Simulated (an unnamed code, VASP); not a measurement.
Given: the input of a run of the unnamed code on TiH.

The input input.yaml:

```yaml
crystal:
  lattice:
    - [2.9670132437, 0.0, 0.0]
    - [0.0, 2.9670132437, 0.0]
    - [0.0, 0.0, 4.5983939476]
  atoms:
    - { symbol: Ti, position: [0.0, 0.5, 0.0] }
    - { symbol: Ti, position: [0.5, 0.0, 0.5] }
    - { symbol: H, position: [0.0, 0.0, 0.75] }
    - { symbol: H, position: [0.0, 0.0, 0.25] }
hamiltonian:
  xc: pbe
  pseudopotentials: { kind: paw }
kpoints:
  mp_grid: { grid: [9, 9, 6] }
scf:
  occupations: { method: fermi_dirac, width: 0.05 }
output:
  forces: true
  stress: true
  eigenvalues: true
```

Potentials or basis: unnamed-code PAW.

Run with:

```console
$ dft run input.yaml --threads 2 --pin off --max-ram 5120MiB --backend cpu --events-out ev --progress --plain --runs-dir out
```

Problem. Set up the same calculation for VASP 6.6.1. Potentials there: VASP PAW PBE potentials, release 64 (Ti_sv, H).

Solution. As run (the cutoff follows the program's own potentials):

Contents of INCAR:

```
SYSTEM = TiH
ALGO = Normal ; EDIFF = 1E-7
ENCUT = 520 ; GGA = PE
ISIF = 2 ; ISMEAR = -1
LASPH = .True. ; LCHARG = .False.
LREAL = .False. ; LWAVE = .False.
NBANDS = 21 ; NELM = 60
PREC = Accurate ; SIGMA = 0.05
```

KPOINTS

```
k-points
0
Gamma
  9 9 6
  0 0 0
```

File POSCAR:

```
TiH
1.0
    2.9670132437      0.0000000000      0.0000000000
    0.0000000000      2.9670132437      0.0000000000
    0.0000000000      0.0000000000      4.5983939476
Ti H
2 2
Direct
    0.0000000000      0.5000000000      0.0000000000
    0.5000000000      0.0000000000      0.5000000000
    0.0000000000      0.0000000000      0.7500000000
    0.0000000000      0.0000000000      0.2500000000
```

Potentials or basis: VASP PAW PBE potentials, release 64 (Ti_sv, H).

The run is started by

```bash
$ cat potpaw_PBE.64/Ti_sv/POTCAR potpaw_PBE.64/H/POTCAR > POTCAR
$ mpirun -np 1 vasp_std > vasp.out
```

Both were run:

|  | VASP | unnamed code | unnamed code less VASP |
| --- | --- | --- | --- |
| gap on the k mesh at the Fermi level (eV) | none | none | - |
| pressure (GPa) | -1.5 | -1.4 | +0.05 |
| largest component of the traceless stress (GPa) | 0.45 | 0.44 | -0.017 |

A gap of «none» marks a metal or a gap that the smearing closes. The functional is the same, so the differences come from potentials, cutoffs and numerics.

Cost of the runs:

- unnamed code: 0.95 s of wall time on 2 threads of an Intel Xeon Platinum 8375C (Ice Lake), started by `dft run input.yaml --threads 2 --pin off --max-ram 5120MiB --backend cpu --events-out ev --progress --plain --runs-dir out`.

Each time is that of a single run on a shared host, so it is rough. A run may also have computed things that aren't shown. The unnamed code was a development build. These times show the scale of the cost.
